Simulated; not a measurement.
## Band table of NbIr

```
CELL_PARAMETERS angstrom
2.87823 0.00000 0.00000
0.00000 2.87823 0.00000
0.00000 0.00000 3.87415
ATOMIC_POSITIONS crystal
Nb 0.50000 0.50000 0.50000
Ir 0.00000 0.00000 0.00000
```

Atom numbers follow the list: Nb1, Ir2.

The cell is the one relaxed in the Materials Project (mp-1359), not relaxed further here; entries there can be hypothetical.

No spin–orbit coupling, which matters for the heavy atoms here.

Theory: DFT, PBEsol, all-electron LAPW, scalar-relativistic.

Sampling and basis: a Γ-centred 14×14×11 k mesh, Fermi–Dirac smearing of 0.05 eV, basis error target 0.25 meV/atom, no spin polarisation.

Path points, in fractions of the reciprocal vectors: Γ (0.000, 0.000, 0.000), X (0.000, 0.500, 0.000), M (0.500, 0.500, 0.000), Z (0.000, 0.000, 0.500), R (0.000, 0.500, 0.500), A (0.500, 0.500, 0.500). Levels in eV from the Fermi level; bands 30 to 42, counted from the lowest band of the run. The gap is zero.

```
# k(1/Å) point b30 b31 b32 b33 b34 b35 b36 b37 b38 b39 b40 b41 b42
0.000 Γ -8.41 -5.77 -5.37 -2.23 -2.23 -0.89 -0.34 1.48 3.77 4.28 4.34 4.34 11.20
0.078 - -8.38 -5.75 -5.34 -2.25 -2.22 -0.87 -0.36 1.48 3.30 4.21 4.33 4.83 11.03
0.156 - -8.27 -5.68 -5.27 -2.31 -2.19 -0.82 -0.42 1.47 2.66 4.03 4.27 5.56 10.57
0.234 - -8.11 -5.57 -5.15 -2.40 -2.13 -0.73 -0.52 1.47 2.04 3.76 4.18 6.32 9.97
0.312 - -7.88 -5.43 -4.97 -2.51 -2.06 -0.65 -0.64 1.45 1.48 3.43 4.06 7.10 9.31
0.390 - -7.60 -5.28 -4.74 -2.64 -1.96 -0.80 -0.56 0.89 1.54 3.07 3.91 7.91 8.64
0.468 - -7.27 -5.11 -4.47 -2.78 -1.85 -0.95 -0.53 0.38 1.66 2.71 3.74 7.99 8.73
0.546 - -6.90 -4.92 -4.18 -2.91 -1.73 -1.11 -0.57 -0.09 1.85 2.37 3.55 7.41 9.56
0.624 - -6.51 -4.71 -3.90 -3.03 -1.60 -1.27 -0.67 -0.51 2.06 2.08 3.36 6.93 10.41
0.702 - -6.12 -4.49 -3.63 -3.14 -1.46 -1.41 -0.87 -0.82 1.78 2.31 3.16 6.59 11.27
0.780 - -5.74 -4.26 -3.40 -3.23 -1.53 -1.33 -1.18 -1.01 1.54 2.49 2.98 6.43 12.12
0.858 - -5.39 -4.02 -3.30 -3.24 -1.63 -1.43 -1.21 -1.20 1.35 2.58 2.82 6.44 12.25
0.936 - -5.11 -3.78 -3.34 -3.17 -1.71 -1.61 -1.37 -1.12 1.22 2.59 2.69 6.57 12.04
1.014 - -4.93 -3.55 -3.37 -3.20 -1.75 -1.73 -1.49 -1.05 1.13 2.58 2.60 6.72 11.90
1.092 X -4.87 -3.40 -3.38 -3.27 -1.77 -1.76 -1.53 -1.03 1.10 2.57 2.57 6.78 11.85
1.169 - -4.83 -3.44 -3.41 -3.30 -1.98 -1.95 -1.25 -0.80 1.12 2.59 2.60 6.78 11.86
1.247 - -4.73 -3.53 -3.49 -3.42 -2.37 -2.05 -0.84 -0.37 1.17 2.65 2.67 6.76 11.86
1.325 - -4.58 -3.64 -3.63 -3.62 -2.76 -1.96 -0.38 0.09 1.24 2.75 2.78 6.74 11.87
1.403 - -4.48 -3.93 -3.78 -3.66 -3.15 -1.70 0.10 0.58 1.33 2.87 2.91 6.71 11.86
1.481 - -4.54 -4.24 -3.97 -3.51 -3.46 -1.33 0.59 1.06 1.41 3.01 3.08 6.66 11.84
1.559 - -4.72 -4.53 -4.17 -3.84 -3.08 -0.86 1.10 1.49 1.55 3.15 3.25 6.58 11.78
1.637 - -4.95 -4.81 -4.37 -4.14 -2.58 -0.34 1.56 1.61 2.02 3.29 3.43 6.48 11.69
1.715 - -5.17 -5.07 -4.56 -4.41 -2.01 0.22 1.63 2.13 2.49 3.39 3.60 6.36 11.55
1.793 - -5.38 -5.28 -4.74 -4.64 -1.38 0.79 1.69 2.65 2.92 3.45 3.76 6.20 11.35
1.871 - -5.56 -5.47 -4.89 -4.83 -0.72 1.35 1.74 3.15 3.33 3.44 3.90 6.04 11.09
1.949 - -5.71 -5.61 -5.01 -4.98 -0.05 1.79 1.86 3.34 3.59 3.67 4.02 5.88 10.78
2.027 - -5.82 -5.72 -5.10 -5.09 0.58 1.84 2.30 3.14 3.92 3.95 4.12 5.77 10.47
2.105 - -5.88 -5.78 -5.16 -5.16 1.08 1.90 2.61 2.88 4.08 4.13 4.17 5.73 10.24
2.183 M -5.90 -5.80 -5.18 -5.18 1.28 1.96 2.72 2.72 4.11 4.19 4.19 5.73 10.16
2.293 - -5.86 -5.76 -5.15 -5.12 0.93 1.77 2.60 2.94 4.03 4.05 4.19 5.74 10.30
2.404 - -5.75 -5.62 -5.06 -4.97 0.25 1.16 2.39 3.15 3.61 3.82 4.19 5.90 10.49
2.514 - -5.60 -5.39 -4.92 -4.71 -0.50 0.32 2.16 3.00 3.03 3.46 4.18 6.37 10.48
2.624 - -5.46 -5.09 -4.73 -4.36 -1.25 -0.56 1.87 2.39 2.59 3.07 4.18 7.07 10.38
2.734 - -5.39 -4.78 -4.49 -3.93 -1.96 -1.32 1.56 1.75 2.06 2.71 4.18 7.86 10.27
2.845 - -5.49 -4.53 -4.21 -3.43 -2.62 -1.81 1.15 1.32 1.51 2.41 4.18 8.64 10.19
2.955 - -5.81 -4.44 -3.90 -3.23 -2.89 -1.93 0.65 0.99 1.25 2.19 4.18 9.35 10.15
3.065 - -6.30 -4.55 -3.77 -3.57 -2.37 -1.76 0.31 0.51 1.38 2.06 4.20 9.81 9.96
3.175 - -6.85 -4.78 -4.24 -3.24 -2.01 -1.43 0.09 0.26 1.52 2.20 4.22 8.98 10.20
3.286 - -7.37 -5.07 -4.64 -2.92 -1.91 -1.07 -0.26 0.62 1.51 2.67 4.24 8.07 10.33
3.396 - -7.81 -5.35 -4.95 -2.64 -1.99 -0.75 -0.53 1.29 1.48 3.25 4.28 7.10 10.52
3.506 - -8.14 -5.58 -5.18 -2.42 -2.11 -0.73 -0.52 1.47 2.12 3.78 4.31 6.10 10.79
3.616 - -8.34 -5.72 -5.32 -2.28 -2.20 -0.85 -0.38 1.48 3.03 4.15 4.34 5.11 11.07
3.727 Γ -8.41 -5.77 -5.37 -2.23 -2.23 -0.89 -0.34 1.48 3.77 4.28 4.34 4.34 11.20
3.785 - -8.39 -5.76 -5.36 -2.22 -2.22 -0.91 -0.33 1.46 3.71 4.27 4.30 4.30 11.26
3.842 - -8.34 -5.73 -5.34 -2.20 -2.20 -0.96 -0.33 1.38 3.55 4.19 4.19 4.26 11.44
3.900 - -8.25 -5.67 -5.30 -2.16 -2.16 -1.04 -0.31 1.26 3.30 4.01 4.01 4.23 11.73
3.958 - -8.12 -5.59 -5.25 -2.11 -2.11 -1.15 -0.29 1.07 3.00 3.78 3.78 4.19 12.10
4.016 - -7.96 -5.50 -5.19 -2.04 -2.04 -1.28 -0.27 0.83 2.68 3.51 3.51 4.15 12.55
4.074 - -7.78 -5.39 -5.11 -1.96 -1.96 -1.43 -0.25 0.53 2.37 3.24 3.24 4.10 13.05
4.132 - -7.57 -5.27 -5.03 -1.87 -1.87 -1.59 -0.22 0.17 2.07 2.95 2.95 4.04 13.60
4.190 - -7.34 -5.13 -4.94 -1.77 -1.77 -1.76 -0.21 -0.20 1.80 2.67 2.67 3.99 14.17
4.248 - -7.10 -5.00 -4.85 -1.93 -1.67 -1.67 -0.62 -0.17 1.57 2.41 2.41 3.94 14.77
4.306 - -6.87 -4.87 -4.75 -2.08 -1.57 -1.57 -1.01 -0.15 1.36 2.18 2.18 3.89 15.38
4.364 - -6.65 -4.74 -4.67 -2.22 -1.48 -1.48 -1.37 -0.13 1.20 1.98 1.98 3.86 15.99
4.422 - -6.48 -4.64 -4.60 -2.33 -1.66 -1.41 -1.41 -0.11 1.07 1.83 1.83 3.83 15.99
4.480 - -6.36 -4.56 -4.55 -2.40 -1.86 -1.36 -1.36 -0.10 0.99 1.73 1.73 3.81 15.95
4.538 Z -6.32 -4.54 -4.53 -2.42 -1.93 -1.34 -1.34 -0.10 0.97 1.70 1.70 3.80 15.94
4.615 - -6.29 -4.52 -4.52 -2.44 -1.95 -1.35 -1.33 -0.17 1.02 1.72 1.77 3.79 15.73
4.693 - -6.23 -4.48 -4.47 -2.47 -2.01 -1.39 -1.30 -0.36 1.18 1.80 1.95 3.77 15.23
4.771 - -6.14 -4.42 -4.39 -2.47 -2.10 -1.45 -1.23 -0.61 1.41 1.92 2.20 3.73 14.59
4.849 - -6.04 -4.40 -4.25 -2.40 -2.20 -1.53 -1.14 -0.88 1.70 2.06 2.47 3.69 13.88
4.927 - -5.97 -4.44 -4.03 -2.29 -2.23 -1.62 -1.16 -1.02 2.03 2.20 2.75 3.64 13.14
5.005 - -5.93 -4.55 -3.71 -2.38 -1.95 -1.73 -1.44 -0.87 2.34 2.37 3.02 3.60 12.39
5.083 - -5.94 -4.69 -3.30 -2.44 -1.84 -1.69 -1.62 -0.67 2.46 2.71 3.27 3.56 11.65
5.161 - -5.97 -4.84 -2.82 -2.47 -1.96 -1.92 -1.29 -0.41 2.53 3.05 3.51 3.53 10.93
5.239 - -6.03 -4.99 -2.52 -2.22 -2.12 -2.06 -1.00 -0.08 2.55 3.38 3.51 3.72 10.26
5.317 - -6.10 -5.13 -2.52 -2.29 -2.16 -1.63 -0.78 0.29 2.48 3.49 3.68 3.90 9.67
5.395 - -6.16 -5.24 -2.51 -2.43 -2.24 -1.00 -0.62 0.63 2.31 3.48 3.94 4.05 9.17
5.473 - -6.21 -5.32 -2.53 -2.51 -2.30 -0.50 -0.38 0.92 2.05 3.48 4.15 4.16 8.80
5.551 - -6.24 -5.37 -2.59 -2.50 -2.34 -0.43 0.17 1.10 1.72 3.47 4.22 4.29 8.57
5.629 R -6.25 -5.39 -2.61 -2.50 -2.35 -0.40 0.44 1.16 1.52 3.47 4.24 4.34 8.50
5.707 - -6.21 -5.36 -2.64 -2.48 -2.37 -0.37 0.40 1.00 1.52 3.65 4.31 4.33 8.46
5.785 - -6.10 -5.28 -2.74 -2.44 -2.43 -0.26 0.26 0.62 1.51 4.09 4.31 4.51 8.34
5.863 - -5.92 -5.15 -2.88 -2.54 -2.35 -0.08 0.05 0.15 1.50 4.27 4.66 4.83 8.16
5.941 - -5.67 -4.99 -3.07 -2.67 -2.23 -0.34 -0.20 0.17 1.48 4.23 5.23 5.28 7.92
6.019 - -5.37 -4.79 -3.28 -2.82 -2.09 -0.82 -0.48 0.49 1.46 4.18 5.69 5.93 7.65
6.097 - -5.01 -4.58 -3.49 -2.97 -1.92 -1.27 -0.76 0.86 1.43 4.14 6.20 6.58 7.37
6.175 - -4.61 -4.36 -3.71 -3.13 -1.74 -1.70 -1.04 1.27 1.39 4.12 6.75 7.08 7.24
6.253 - -4.18 -4.14 -3.90 -3.27 -2.08 -1.55 -1.30 1.34 1.68 4.15 6.83 7.33 7.89
6.331 - -4.08 -3.94 -3.74 -3.38 -2.42 -1.54 -1.38 1.30 2.03 4.29 6.62 7.91 8.52
6.409 - -4.23 -3.75 -3.48 -3.30 -2.72 -1.74 -1.24 1.27 2.27 4.56 6.46 8.50 9.12
6.487 - -4.35 -3.60 -3.54 -2.97 -2.89 -1.90 -1.17 1.26 2.39 4.94 6.38 9.06 9.66
6.565 - -4.44 -3.56 -3.48 -3.17 -2.52 -2.02 -1.17 1.26 2.43 5.33 6.35 9.57 10.11
6.643 - -4.50 -3.55 -3.41 -3.32 -2.23 -2.09 -1.23 1.28 2.44 5.63 6.36 9.96 10.26
6.721 A -4.51 -3.53 -3.39 -3.39 -2.12 -2.12 -1.27 1.29 2.44 5.75 6.37 10.12 10.12
6.831 - -4.48 -3.57 -3.38 -3.31 -2.27 -2.15 -1.19 1.27 2.44 5.53 6.35 9.99 10.05
6.941 - -4.37 -3.64 -3.35 -3.14 -2.59 -2.24 -1.09 1.23 2.42 4.97 6.31 9.12 9.74
7.051 - -4.20 -3.71 -3.31 -2.95 -2.90 -2.40 -1.09 1.18 2.35 4.26 6.30 8.19 9.52
7.162 - -3.98 -3.78 -3.31 -3.25 -2.62 -2.61 -1.22 1.15 2.18 3.49 6.29 7.38 9.45
7.272 - -3.82 -3.80 -3.60 -3.18 -2.85 -2.31 -1.42 1.15 1.92 2.73 6.18 6.70 9.64
7.382 - -4.09 -3.86 -3.39 -3.13 -3.10 -2.04 -1.60 1.19 1.63 2.00 5.90 6.10 10.11
7.492 - -4.48 -3.88 -3.41 -3.12 -3.01 -1.86 -1.69 1.25 1.32 1.43 5.46 5.54 10.80
7.603 - -4.88 -3.90 -3.68 -2.92 -2.88 -1.82 -1.63 0.69 1.33 1.40 4.91 4.99 11.60
7.713 - -5.27 -3.96 -3.92 -2.82 -2.67 -1.85 -1.44 0.14 1.42 1.49 4.29 4.47 12.43
7.823 - -5.62 -4.13 -4.08 -2.72 -2.46 -1.85 -1.17 -0.34 1.51 1.58 3.63 4.05 13.25
7.933 - -5.91 -4.31 -4.23 -2.62 -2.27 -1.75 -0.85 -0.75 1.52 1.59 2.98 3.82 14.05
8.044 - -6.13 -4.43 -4.39 -2.53 -2.09 -1.58 -1.06 -0.52 1.31 1.65 2.37 3.77 14.84
8.154 - -6.27 -4.51 -4.50 -2.45 -1.97 -1.41 -1.27 -0.23 1.07 1.68 1.90 3.79 15.57
8.264 Z -6.32 -4.54 -4.53 -2.42 -1.93 -1.34 -1.34 -0.10 0.97 1.70 1.70 3.80 15.94
8.361 - -6.34 -4.55 -4.54 -2.41 -1.88 -1.37 -1.34 -0.17 1.04 1.76 1.80 3.80 15.73
8.458 - -6.39 -4.58 -4.52 -2.40 -1.76 -1.45 -1.32 -0.34 1.17 2.03 2.03 3.80 15.15
8.556 - -6.46 -4.63 -4.45 -2.43 -1.58 -1.58 -1.22 -0.53 1.23 2.29 2.56 3.82 14.19
8.653 - -6.53 -4.69 -4.34 -2.51 -1.72 -1.34 -1.06 -0.70 1.25 2.46 3.29 3.89 13.00
8.750 - -6.58 -4.72 -4.18 -2.61 -1.84 -1.10 -0.87 -0.86 1.29 2.50 3.99 4.15 11.75
8.847 - -6.57 -4.73 -3.99 -2.71 -1.94 -1.00 -0.94 -0.67 1.37 2.44 4.06 5.08 10.53
8.944 - -6.50 -4.69 -3.80 -2.79 -1.98 -1.13 -0.88 -0.51 1.56 2.32 4.03 6.02 9.46
9.041 - -6.35 -4.62 -3.63 -2.84 -1.98 -1.23 -0.90 -0.49 1.84 2.15 3.88 6.76 8.78
9.138 - -6.13 -4.51 -3.52 -2.84 -1.93 -1.31 -0.98 -0.59 1.97 2.16 3.63 6.81 9.02
9.235 - -5.84 -4.35 -3.47 -2.81 -1.86 -1.34 -1.11 -0.80 1.76 2.43 3.33 6.53 9.87
9.333 - -5.52 -4.16 -3.44 -2.80 -1.79 -1.30 -1.29 -1.07 1.55 2.56 3.03 6.43 10.77
9.430 - -5.20 -3.93 -3.42 -2.86 -1.77 -1.50 -1.32 -1.20 1.34 2.59 2.78 6.54 11.47
9.527 - -4.96 -3.65 -3.40 -3.04 -1.76 -1.69 -1.48 -1.08 1.17 2.58 2.63 6.70 11.79
9.624 X -4.87 -3.40 -3.38 -3.27 -1.77 -1.76 -1.53 -1.03 1.10 2.57 2.57 6.78 11.85
```

Time and hardware: the run behind this (2 atoms in its input) took 2.6 min (wall time) on one thread of Arm Neoverse V1. Launch command: `dft run input.yaml --threads 1 --pin off --max-ram 2048MiB --backend cpu --events-out ev --progress --plain --runs-dir out`. The host was shared, so the time is rough. The program was a development build.
